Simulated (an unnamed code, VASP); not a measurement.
**Two plane-wave programs on InAs**

```xyz
4
Lattice="4.3114 0.0000 0.0000 -2.1557 3.7338 0.0000 0.0000 0.0000 7.0888" Properties=species:S:1:pos:R:3 pbc="T T T"
In    0.0000    2.4892    0.0042
In    2.1557    1.2446    3.5486
As    0.0000    2.4892    2.6577
As    2.1557    1.2446    6.2021
```

Measurements of this composition are mostly on another form, of space group No. 216.

Alike in both runs: task relaxation of cell and atoms; functional PBEsol; k mesh 7 × 7 × 4; occupations fermi-dirac, width 0.05 eV; no spin polarisation.

|  | VASP | unnamed code |
| --- | --- | --- |
| version | VASP 6.6.1 | unnamed code |
| potentials or method | VASP PAW PBE potentials, release 64 (In_d, As) | unnamed-code PAW |
| plane-wave cutoff (eV) | 600 | 420 |
| valence electrons in the cell | 36 | 56 |

```tsv
	VASP	unnamed code	unnamed code less VASP
relaxed volume (Å³/atom)	28.25	28.20	-0.049
relaxed cell length with the largest relative difference (Å)	7.062	7.057	-0.0050
```

The two sets of potentials don't hold the same shells in valence.

Caveats: the PAW data sets were made with another functional, which shifts forces and pressure a little (VASP); the plane-wave basis is chosen anew once the cell has moved, so the energies of steps on either side of that aren't comparable (unnamed code); the PAW data sets come from PBE, with cores solved anew for the run's functional, which leaves a small shift of forces and pressure (unnamed code).

Cost of the runs:

- unnamed code: 23 s of wall time on 2 threads of an Intel Xeon at 2.5 GHz (Skylake/Cascade Lake), started by `dft run input.yaml --threads 2 --pin off --max-ram 5632MiB --backend cpu --events-out ev --progress --plain --runs-dir out`.

Each time is that of a single run on a shared host, so it is rough. The unnamed code's time covers its whole relaxation, of 4 steps. The unnamed code was a development build. These times show the scale of the cost.
